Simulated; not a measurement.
Input and command of a calculation (plane waves; scalar-relativistic PAW potentials unless the input names others):

```yaml
crystal:
  lattice:
    - [0.0, 5.9961125483, 5.9961125483]
    - [5.9961125483, 0.0, 5.9961125483]
    - [5.9961125483, 5.9961125483, 0.0]
  atoms:
    - { symbol: Cs, position: [0.25, 0.25, 0.25] }
    - { symbol: Cs, position: [0.75, 0.75, 0.75] }
    - { symbol: Zr, position: [0.0, 0.0, 0.0] }
    - { symbol: I, position: [0.7596796349, 0.2403203651, 0.2403203651] }
    - { symbol: I, position: [0.2403203651, 0.7596796349, 0.7596796349] }
    - { symbol: I, position: [0.2403203651, 0.7596796349, 0.2403203651] }
    - { symbol: I, position: [0.7596796349, 0.2403203651, 0.7596796349] }
    - { symbol: I, position: [0.2403203651, 0.2403203651, 0.7596796349] }
    - { symbol: I, position: [0.7596796349, 0.7596796349, 0.2403203651] }
kpoints:
  mp_grid: { grid: [2, 2, 2] }
hamiltonian:
  xc: r2scan
scf:
  occupations: { method: gaussian, width: 0.02 }
  mixing: { algorithm: msr1, beta: 0.3, ndim: 4 }
output:
  forces: true
  eigenvalues: true
  stress: true
```

```bash
dft run input.yaml --threads 1 --pin off --max-ram 2560MiB --backend cpu --events-out ev --progress --plain --runs-dir out
```

Abridged log:
```
Basis set: ecut = 500 eV, 10969 PW (Γ), exchange–correlation on 256×256×256 points (64 copies of the dense FFT grid, shifted against one another)
Bands: 80, of which v1, the nominal top of the filled ones, is band 66 counted from 1 (65 counted from 0)
Symmetry: 48 space group operations
k-points: 3 of 8
SCF iter   1: F=—  HF=-60748.221227 eV  |F-HF|=—  |Δ(HF+E_count)|=         —  Δρ=4.21e-3  dr2=2.75e-1  dr2_τ=1.80e-2  ethr=1.77e-3  ⟨swp⟩=8.0  Hψ=1059  notcnv=0  defer=3
SCF iter   2: F=—  HF=-60748.230130 eV  |F-HF|=—  |Δ(HF+E_count)|=   8.90e-3  Δρ=2.12e-3  dr2=2.80e-2  dr2_τ=3.28e-3  ethr=2.08e-4  ⟨swp⟩=3.0  Hψ=410  notcnv=0  defer=26
SCF iter   3: F=—  HF=-60748.229055 eV  |F-HF|=—  |Δ(HF+E_count)|=   1.07e-3  Δρ=1.06e-3  dr2=3.81e-3  dr2_τ=2.09e-4  ethr=2.12e-5  ⟨swp⟩=3.0  Hψ=443  notcnv=0  defer=14
automatic band count: iteration 3 solves 76 bands in place of 80: the levels show a gap, and the empty bands left out lie too high to hold charge; the band table lists the bands solved (type scf.n_extra_bands for more)
SCF iter   4: F=—  HF=-60748.229840 eV  |F-HF|=—  |Δ(HF+E_count)|=   7.85e-4  Δρ=2.60e-4  dr2=1.90e-4  dr2_τ=2.24e-5  ethr=2.88e-6  ⟨swp⟩=3.0  Hψ=424  notcnv=0  defer=14
SCF iter   5: F=—  HF=-60748.229990 eV  |F-HF|=—  |Δ(HF+E_count)|=   1.50e-4  Δρ=4.97e-5  dr2=1.13e-5  dr2_τ=9.31e-7  ethr=1.44e-7  ⟨swp⟩=2.0  Hψ=315  notcnv=0  defer=14
SCF iter   6: F=—  HF=-60748.230177 eV  |F-HF|=—  |Δ(HF+E_count)|=   1.87e-4  Δρ=9.83e-6  dr2=4.41e-7  dr2_τ=5.27e-8  ethr=8.59e-9  ⟨swp⟩=2.0  Hψ=416  notcnv=0  defer=14
SCF iter   7: F=-60748.230177 eV  HF=-60748.230177 eV  |F-HF|=8.80e-9  |Δ(HF+E_count)|=   4.68e-7  Δρ=2.24e-6  dr2=4.59e-8  dr2_τ=1.31e-9  ethr=7.58e-11  ⟨swp⟩=13.7  Hψ=1188  notcnv=0
SCF 1 converged in 7 iterations: F = -60748.230177 eV  dr2 = 4.59e-8
SCF converged after 7 iterations
Free energy (F): -60748.230177 eV
Harris-Foulkes:  -60748.230177 eV  (|F-HF|=8.80e-9)
Internal energy: -60748.230177 eV  (E = F + TS)
E sigma→0 (E₀):  -60748.230177 eV
Fermi energy:    4.539366 eV
--- Forces (eV/Å), atoms counted from 1 ---
  atom   1  Cs     0.00000000     0.00000000     0.00000000
  atom   2  Cs     0.00000000     0.00000000     0.00000000
  atom   3  Zr     0.00000000     0.00000000     0.00000000
  atom   4  I     -0.02173806     0.00000000     0.00000000
  atom   5  I      0.02173806     0.00000000     0.00000000
  atom   6  I      0.00000000    -0.02173806     0.00000000
  atom   7  I      0.00000000     0.02173806     0.00000000
  atom   8  I      0.00000000     0.00000000    -0.02173806
  atom   9  I      0.00000000     0.00000000     0.02173806
--- Stress (GPa, compression-positive) ---
       -0.262003       0.000000       0.000000
        0.000000      -0.262003       0.000000
        0.000000       0.000000      -0.262003
  P = ⅓ Tr σ = -0.2620 GPa (-2.620 kbar)
```

Apart from outputs, empty bands and the relaxation, which only the reference makes, the input differs from a reference run on usual settings in scf.mixing.algorithm: not typed → "msr1"; scf.mixing.beta: not typed → 0.3; scf.mixing.ndim: not typed → 4; hamiltonian.xc: "pbe" → "r2scan"; kpoints.mp_grid.grid: [4, 4, 4] → [2, 2, 2]; basis.ecutwfc: 420 → not typed. The reference, at the same geometry, ended its own course with pressure 0.03 GPa, largest force 0.001 eV/Å, gap on the mesh 1.82 eV. This run converged in 7 SCF iterations with a total energy on another zero, pressure -0.26 GPa, largest force 0.022 eV/Å, gap on the mesh 2.13 eV. Its k mesh is looser than usual. The Hamiltonian differs as well, so the change in the result can't be put down to that alone.

The run took 28 s on 1 thread of Arm Neoverse V1, on a shared host, peak memory 1.8 GiB.